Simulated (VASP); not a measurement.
A run of VASP 6.6.1 is set up as follows.

INCAR

```
  PREC = Accurate
  ENCUT = 520
  EDIFF = 1E-7
  ISMEAR = -1
  SIGMA = 0.05
  LREAL = F
  LASPH = T
  NELM = 60
  ALGO = Normal
  ISIF = 2
  LWAVE = F
  LCHARG = T
  GGA = PS
  LELF = T
  LVHAR = T
  NBANDS = 14
```

The input KPOINTS:

```
regular mesh
0
Gamma
  10 10 10
```

Contents of POSCAR:

```
ZrB
1.0
    0.0000000000      2.3250000000      2.3250000000
    2.3250000000      0.0000000000      2.3250000000
    2.3250000000      2.3250000000      0.0000000000
Zr B
1 1
Direct
   -0.0015920000      0.0098860000      0.0041700000
    0.5024290000      0.4913190000      0.5152160000
```

Potentials or basis: VASP PAW PBE potentials, release 64 (Zr_sv, B).

The run is started by

```console
$ cat potpaw_PBE.64/Zr_sv/POTCAR potpaw_PBE.64/B/POTCAR > POTCAR
$ mpirun -np 1 vasp_std > vasp.out
```

Problem. Predict the pressure.

Solution. 29.6 GPa.

Problem. What does it give for the largest force?

Solution. 0.506 eV/Å.

Forces on the atoms (eV/Å):
```
Zr  -0.170  0.343 -0.331
B    0.170 -0.343  0.331
```

Caveat: the PAW data sets were made with another functional, which shifts forces and pressure a little.

Time and hardware: the PBEsol single point behind this (2 atoms in its input) took 3.2 min of wall time on one MPI rank of AMD EPYC 7R43 (Zen 3). The host was shared with other jobs.
